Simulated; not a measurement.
MnPd (P4/mmm); parallel moments.

```yaml
crystal:
  lattice:
    - [2.87700, 2.87700, 0.00000]
    - [0.00000, 0.00000, 3.58500]
    - [2.87700, -2.87700, 0.00000]
  atoms:
    - { symbol: Mn, position: [0.00000, 0.00000, 0.00000] }
    - { symbol: Mn, position: [0.50000, 0.00000, 0.50000] }
    - { symbol: Pd, position: [0.50000, 0.50000, 0.00000] }
    - { symbol: Pd, position: [0.00000, 0.50000, 0.50000] }
```

Geometry: a structure as deposited in COD, repeated to hold the magnetic orders; nothing is relaxed.

Settings: PBEsol, 7×7×7 k mesh, Fermi–Dirac smearing of 0.1 eV. PAW means the program on its default frozen-core files. Site moments are integrated in spheres about the atoms. Start moments (μB): Mn1 4, Mn2 4.

Iteration by iteration:

| iteration | Harris–Foulkes energy less the last (meV) | density residual (eV) | M (μB) | ∫|m| (μB) |
| --- | --- | --- | --- | --- |
| 1 | -13583.185 | 2.2e+02 | 3.6504 | 3.9443 |
| 2 | -4504.254 | 3.5e+01 | 7.0667 | 7.1164 |
| 3 | -250.553 | 2.3e+00 | 8.3873 | 8.4519 |
| 4 | 24.777 | 3.1e-01 | 8.4754 | 8.5616 |
| 5 | 20.833 | 7.2e-02 | 8.5750 | 8.6683 |
| 6 | 18.918 | 1.8e-02 | 8.5933 | 8.6987 |
| 7 | 0.673 | 6.0e-03 | 8.6480 | 8.7858 |
| 8 | -0.578 | 5.1e-03 | 8.6660 | 8.8133 |
| 9 | 0.015 | 3.6e-05 | 8.6677 | 8.8182 |
| 10 | -0.002 | 1.7e-05 | 8.6679 | 8.8199 |
| 11 | 0.000 | 4.1e-07 | 8.6678 | 8.8200 |
| 12 | 0.000 | 3.2e-07 | 8.6677 | 8.8199 |
| 13 | 0.000 | 5.1e-09 | 8.6677 | 8.8198 |

Site moments (μB): Mn1 3.86, Mn2 3.86, Pd3 0.36, Pd4 0.36. Cell moment 8.67 μB.

The PAW files were made with PBE; the program remakes their cores once for the run's functional and then keeps them frozen. The runs typed with the search for lower states off end where their start leads. None of this fixes the real material's magnetic order: only patterns that fit the cell were computed, at zero temperature, with a functional that can overstate moments.

Run time: the run behind this (4 atoms in its input) needed 11 s of wall time on 2 threads of Arm Neoverse V1, with a peak memory of 0.44 GiB. The command was `dft run input.yaml --threads 2 --pin off --max-ram 6144MiB --backend cpu --events-out ev --progress --plain --runs-dir out`. The host was shared, and the program was a development build.
